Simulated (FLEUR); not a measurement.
SnP:

```
Sn P
1.0
    -1.92034    1.92034    3.03504
     1.92034   -1.92034    3.03504
     1.92034    1.92034   -3.03504
Sn P
1 1
Direct
  0.00061 0.00061 0.00000
  0.57139 0.57139 0.00000
```

The cell comes from a database or a generator and needn't be the stable form of this composition.

```yaml
Program: FLEUR MaX-R8.1 (later development tree)
Task: single point
Functional: PBE
Potentials_or_basis: all-electron
Basis: FLAPW
Kmax: 4.13 1/bohr
k_mesh: 10 × 10 × 10
Occupations: fermi-dirac, width 0.05 eV
Spin: no spin polarisation
Gmax: 12.8 1/bohr
Muffin-tin_radii: Sn 2.41, P 2.01 bohr
lmax: Sn 10, P 8
Local_orbitals_a_species: Sn 5, P 4
Max_iterations: 60
Mixing_factor: 0.05
Mixer: Anderson
Mixer_history: 15
Density_convergence: 1e-05 me/bohr^3
```

On this cell: largest force 0.126 eV/Å; band gap on the k mesh none (metal or under the smearing width).

The same run follows on a disturbed copy (atoms moved at random, drawn with an rms of 0.05 Å):

```
Sn P
1.0
    -1.92034    1.92034    3.03504
     1.92034   -1.92034    3.03504
     1.92034    1.92034   -3.03504
Sn P
1 1
Direct
  0.98852 0.01258 0.00128
  0.57752 0.56686 0.99011
```

What does the disturbed cell give?

The energy (extrapolated to zero smearing) moves by +13.5 meV/atom; largest force 0.508 eV/Å; band gap on the k mesh none (metal or under the smearing width).

Forces in eV/Å, atoms in the order of the input:
```
Sn  -0.313  0.168  0.363
P    0.313 -0.167 -0.363
```

Run times: of two timed runs behind this (PBE single point; inputs of 2 atoms), the shorter needed 4.3 min of wall time and the longer 31 min, on one thread of Arm Neoverse V1. Launch command: `inpgen -f crystal.txt -profile fastHighL; fleur_MPI`. The hosts were shared with other jobs.
